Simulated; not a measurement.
# Stiffness of ZrPt from strained cells

```
CELL_PARAMETERS angstrom
3.31000 0.00000 0.00000
0.00000 3.31000 0.00000
0.00000 0.00000 3.31000
ATOMIC_POSITIONS crystal
Zr 0.50000 0.50000 0.50000
Pt 0.00000 0.00000 0.00000
```

Atoms are numbered in the order listed.

The cell comes from COD entry 1523369, which wasn't checked; take it as a given geometry.

Spin–orbit coupling is left out, though it moves levels of the heavy atoms by tenths of an eV or more.

Method: DFT, PBE, all-electron LAPW, scalar-relativistic.

Settings: a Γ-centred 11×11×11 k mesh, Fermi–Dirac smearing of 0.08 eV, basis error target 0.25 meV/atom, no spin polarisation.

The unstrained cell is at 7.42 GPa. Large strains and very small stresses are left out. Each strain is applied once, with fractional coordinates held (clamped ions), and σ below is the change of stress, positive in tension. One finite strain gives stress–strain coefficients at this pressure with an error of the order of the strain times third-order constants, a few per cent for each per cent of strain. In a metal the k mesh adds noise of tens of per cent to soft shears.

Task: With xy engineering shear strain of +1.5 %, the run gives σxy = 0.64 GPa and γxy = 2εxy = 0.0150. Which stiffness follows?

Result: C44 (clamped ions) = σxy/γxy = 43 GPa.

Task: With x and y strained by +2 %, z held, the run gives σxx = 7.23 GPa, σzz = 7.22 GPa and εxx = εyy = 0.0200. Which stiffness follows?

Result: C12 = σzz/(2εxx) = 180 GPa and C11 + C12 = σxx/εxx = 361 GPa.

Task: What do those two numbers (x and y strained by +2 %, z held) give for C11, and is the cell stable to tetragonal shear?

Result: C11 = 361 − 180 = 181 GPa and C11 − C12 = 1 GPa: too near zero for one strain to settle the sign.

Time and hardware: 3 timed runs behind this (inputs of 2 atoms) took 67 s to 2.5 min of wall time each, on one thread of Intel Xeon Platinum 8175M (Skylake/Cascade Lake), where recorded. Launch command: `dft run input.yaml --threads 1 --pin off --max-ram 2048MiB --backend cpu --events-out ev --progress --plain --runs-dir out`. Some hosts were shared, and the program was a development build.
